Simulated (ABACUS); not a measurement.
SiTe2 under changes of volume

One of the cells (29.516 Å³/atom); the others are scaled copies at fixed shape and fractional positions:

```
CELL_PARAMETERS angstrom
3.80047 0.00000 0.00000
-1.90024 3.29130 0.00000
0.00000 0.00000 7.07909
ATOMIC_POSITIONS crystal
Te 0.66667 0.33333 0.22659
Te 0.33333 0.66667 0.77341
Si 0.00000 0.00000 0.00000
```

The cell comes from a database or a generator and needn't be the stable form of this composition.

| Item | Value |
| --- | --- |
| Program | ABACUS 3.10.1 |
| Functional | PBE |
| Potentials or basis | PseudoDojo NC SR 0.4.1 PBE standard |
| Cutoff | 1361 eV |
| Density cutoff | 5442 eV |
| Basis | TZDP LCAO (the cutoffs set its grid) |
| k mesh | 8 × 8 × 4 |
| Occupations | fermi-dirac, width 0.05 eV |
| Spin | no spin polarisation |

| volume (Å³/atom) | energy over the lowest point (meV/atom) | pressure (GPa) | largest force (eV/Å) |
| --- | --- | --- | --- |
| 27.745 | ? | ? | ? |
| 28.336 | 19.13 | 3.6 | 0.662 |
| 28.926 | 8.20 | 2.3 | 0.474 |
| 29.516 | 2.05 | 1.1 | 0.301 |
| 30.107 | 0.00 | 0.0 | 0.141 |
| 30.697 | 1.75 | -0.9 | 0.005 |
| 31.287 | 6.82 | -1.8 | 0.141 |

Problem. What does the run at 27.745 Å³/atom give?

Solution. Energy over the lowest point 35.20 meV/atom; pressure 5.1 GPa; largest force 0.866 eV/Å.

Worked out: A Birch-Murnaghan fit of order 3 (a polynomial in V^(-2/3)) to the other rows has its minimum at 30.12 Å³/atom with B0 = V·E''(V) = 52 GPa and B' = 4.9 at fixed shape and positions, which overstates the stiffness. It gives 35.34 meV/atom at 27.745 Å³/atom, against the run's 35.20, and -dE/dV = 5.2 GPa, against 5.1.

Energies are extrapolated to zero smearing.

Caveats: the atomic orbitals were generated for these runs and aren't a published set; this functional lacks dispersion, which binds the layers, so the pressure and a relaxed spacing across them are unreliable; the basis of atomic orbitals isn't converged, which shifts pressures, moduli and gaps.

Cost: 7 timed runs behind this (PBE equation of state; inputs of 3 atoms) took 13 to 14 s of wall time each (median 13 s), on 4 MPI ranks of AMD EPYC 7B13 (Zen 3). Launch command: `OMP_NUM_THREADS=1 mpirun -np 4 abacus > log`. The hosts were shared with other jobs.
